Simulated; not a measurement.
input.yaml:

```yaml
crystal:
  lattice:
    - [4.042875599, 0.0, 0.0]
    - [-2.0214377995, 3.5012329731, 0.0]
    - [0.0, 0.0, 7.3451804216]
  atoms:
    - { symbol: As, position: [0.6666666667, 0.3333333333, 0.7163930784] }
    - { symbol: As, position: [0.3333333333, 0.6666666667, 0.2836069216] }
    - { symbol: Mn, position: [0.6666666667, 0.3333333333, 0.3887094187], spin: 2.77, spin_axis: [0.0, 0.0, 1.0] }
    - { symbol: Mn, position: [0.3333333333, 0.6666666667, 0.6112905813], spin: 2.77, spin_axis: [0.0, 0.0, 1.0] }
    - { symbol: Sr, position: [0.0, 0.0, 0.0] }
basis:
  ecutwfc: 420
  ecutrho_ratio: 4
kpoints:
  mp_grid: { grid: [8, 8, 4] }
hamiltonian:
  xc: pbe
scf:
  occupations: { method: gaussian, width: 0.05 }
output:
  forces: true
  stress: true
  eigenvalues: true
  populations: true
magnetization:
  noncollinear: true
  spin_orbit: true
relax:
  f_tol: 0.01
  max_steps: 40
  cell: { stress_tol: 0.1, fix: [volume] }
```

Launched as:
```sh
dft run input.yaml --threads 4 --pin off --max-ram 7168MiB --backend cpu --events-out ev --progress --plain --runs-dir out
```

The chain of runs began from a structure of the Materials Project database, expanded in volume; all values here are this work's own. Such entries can be computed or ordered models and not known phases.

Question: Predict the main results.

Answer: Energy lowered by 0.0 meV/atom, pressure 0.0 GPa, gap on the mesh zero (metallic), site spin moments Mn 2.51 μB (PBE+SOC).

Output, machine lines left out:

```
Pseudopotentials: kind: paw_fr
Pseudopotential: As, paw_fr, valence charge 15, recommended cutoff 420 eV (normal), As.paw#standard-fr
Pseudopotential: Mn, paw_fr, valence charge 15, recommended cutoff 420 eV (normal), Mn.paw#standard-fr
Pseudopotential: Sr, paw_fr, valence charge 10, recommended cutoff 420 eV (normal), Sr.paw#standard-fr
Crystal: 5 atoms, lattice volume = 103.971 Å³
Basis set: ecut = 420 eV, 2017 PW (Γ), exchange–correlation on 60×60×100 points (8 copies of the dense FFT grid, shifted against one another)
Bands: 84, of which v1, the nominal top of the filled ones, is band 70 counted from 1 (69 counted from 0)
Symmetry: 6 space group operations + 6 with time reversal
Magnetic group: BNS 164.89 (UNI 1319), of the structure as read, at distance tolerance 4.7e-5 Å
k-points: 35 of 256 (time reversal used)
Projection manifold: j_resolved (fully-relativistic pseudo-atomic orbitals)
Initial density: superposition of atomic densities (chi_scale 0.1, normalization cell, long waves kept (reshape's long-wave potential 0.12 eV rms))
Starting moments: Σ|m| = 5.54 μB on 2 of 5 sites
Initial wavefunctions: pseudopotential atomic-orbital guess
Functional: x = pbe(κ = 0.804, μ = 0.21951), c = pbe(β = 0.06672)
```

SCF trace (energy estimate counted from the last row; the run made several SCF loops, for ionic steps, more bands or searches for a lower state, numbered loop.iteration):
```
iteration   ΔE (eV)  density residual (eV)  M (μB)
      1.1    -1.557                 1.18e1  4.69e0
      1.2    -0.487                 3.48e0  5.05e0
      1.3    -0.375                 1.49e0  5.16e0
      1.4     0.018                1.14e-1  5.31e0
      1.5     0.021                1.22e-1  5.36e0
      1.6     0.012                4.41e-3  5.35e0
      1.7     0.008                5.16e-3  5.35e0
      1.8  -6.1e-05                8.27e-3  5.37e0
      1.9   1.9e-04                1.09e-3  5.37e0
     1.10   6.9e-05                5.33e-4  5.38e0
     1.11  -8.0e-06                1.10e-4  5.38e0
     1.12  -3.0e-06                7.01e-6  5.38e0
     1.13   4.1e-05                2.17e-6  5.38e0
        …         …                      …       …
      3.2     0.000                1.14e-8  5.39e0
      3.3     0.000                5.21e-9  5.39e0
      3.4     0.000                7.02e-9  5.39e0
      3.5     0.000               1.91e-10  5.39e0
```

```
SCF converged after 5 iterations
Magnetization: |M| = 5.3864 μB,  M = ( 0.0000, +0.0000, +5.3864) μB
Absolute magnetization: 6.0329 μB (∫|m|, with the PAW one-centre terms)
  site 0: m = (+0.0000,  0.0000, -0.0942) μB, |m| = 0.0942 μB  (R = 0.99 Å)
  site 1: m = (+0.0000,  0.0000, -0.0942) μB, |m| = 0.0942 μB  (R = 0.99 Å)
  site 2: m = (+0.0000, +0.0000, +2.5838) μB, |m| = 2.5838 μB  (R = 0.99 Å)
  site 3: m = (+0.0000, +0.0000, +2.5838) μB, |m| = 2.5838 μB  (R = 0.99 Å)
  site 4: m = ( 0.0000,  0.0000, +0.0000) μB, |m| = 0.0000 μB  (R = 1.29 Å)
Free energy (F): -21057.547894 eV
E sigma→0 (E₀):  -21057.546039 eV
Entropy (-TS):   -0.003711 eV (-0.742 meV/atom)
Fermi energy:    11.155262 eV
--- Forces (eV/Å), atoms counted from 1 ---
  atom   1  As     0.00000000     0.00000000     0.00539966
  atom   2  As     0.00000000     0.00000000    -0.00539966
  atom   3  Mn     0.00000000     0.00000000    -0.00331929
  atom   4  Mn     0.00000000     0.00000000     0.00331929
  atom   5  Sr     0.00000000     0.00000000     0.00000000
--- Stress (GPa, compression-positive) ---
       -0.011383       0.000000       0.000000
        0.000000      -0.011383       0.000000
        0.000000       0.000000       0.032950
  P = ⅓ Tr σ = 0.0034 GPa (0.034 kbar)
--- Relaxed structure (2 steps of the walk, 2 accepted, 1 SCFs on fresh bases) ---
  F+E_penalty+E_count = -21057.54789428 eV   max|allowed force component| = 5.400e-3 eV/Å   (the final SCF, on the basis selected at the relaxed cell)
  cell:  # Å, volume = 103.9714 Å³
    - [4.04283, 0.0, 0.0]
    - [-2.02141, 3.50119, 0.00000]
    - [0.0, 0.00000, 7.34536]
  atoms:
    - { symbol: As, position: [0.66667, 0.33333, 0.71658] }
    - { symbol: As, position: [0.33333, 0.66667, 0.28342] }
    - { symbol: Mn, position: [0.66667, 0.33333, 0.38868] }
    - { symbol: Mn, position: [0.33333, 0.66667, 0.61132] }
    - { symbol: Sr, position: [0.00000, 0.00000, 0.00000] }
--- Löwdin populations: 5 sites ---
  site symbol       q [e]
     0     As     15.9173
     1     As     15.9173
     2     Mn     14.4529
     3     Mn     14.4529
     4     Sr      8.4299
```

Run time: 97 s on 4 threads of Arm Neoverse V1 (shared host), peak memory 1.3 GiB.

Site moments are of spin, integrated over Gaussian weights of 0.5 Å, which gives about a tenth less on f atoms than spheres do. No antiparallel order was tried.
